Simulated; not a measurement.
# Sn2Pt: strain energy, fitted

Sn2Pt, Fm-3m, a = 6.455 Å. The structure is a COD entry; whether it is the stable form wasn't checked. The program: PBEsol, PAW, 420 eV, Γ-centred 8×8×6 mesh on 6 atoms, Gaussian smearing 0.10 eV; no spin polarisation. Series: shear of c along a, cell held, atoms relaxed; x is the strain in per cent (engineering shear). The axes a, b, c are those of the computed cell (4.564, 4.564, 6.455 Å), along [1 1 0], [-1 1 0], [0 0 1] of the cell named above. y is the free energy over the unstrained cell, V0 = 22.415 Å³/atom. Symmetry makes y even in x.

| x (%) | y (meV/atom) |
| --- | --- |
| 0.0 | 0.00 |
| 1.5 | 0.40 |
| 3.0 | 1.67 |
| 4.5 | 3.88 |
| 6.0 | 7.02 |
| 9.0 | ? |

Q: Fit y = c2 x² + c4 x⁴ to the other rows, turn c2 into a modulus, and predict the missing energy.

A: Least squares on the rows shown. y = 0.18505 x² + 0.00027998 x⁴. In eV per unit strain² c2 is 1.850; this is the shear stiffness (E = ½ C V0 γ²): 2 × 1.850 × 160.2 / (22.415) = 26 GPa. At x = 9.0 the fit asked for gives 16.83 meV/atom. The run gave 15.71 meV/atom, so the fit is 1.12 meV/atom too high, 7.1 % of the span of the series, against an rms of 0.02 meV/atom on the fitted rows. The row lies outside the fitted range. With a term in x⁶ added, a fit to the same known rows predicts 13.69 meV/atom, which misses by about as much or more on the other side: the known rows don't fix the higher terms.

Spin–orbit coupling is left out, which can shift energies with elements as heavy as these.

Wall times with 6 atoms in the input, where recorded: PBEsol single point, 36 s; PBEsol relaxation (5 runs), 3.1 to 3.8 min each. They ran on one thread of Arm Neoverse V1. Launch command: `dft run input.yaml --threads 1 --pin off --max-ram 2560MiB --backend cpu --events-out ev --progress --plain --runs-dir out`. Each time covers all that its run computed. The hosts were shared, so the times are rough. The program was a development build.
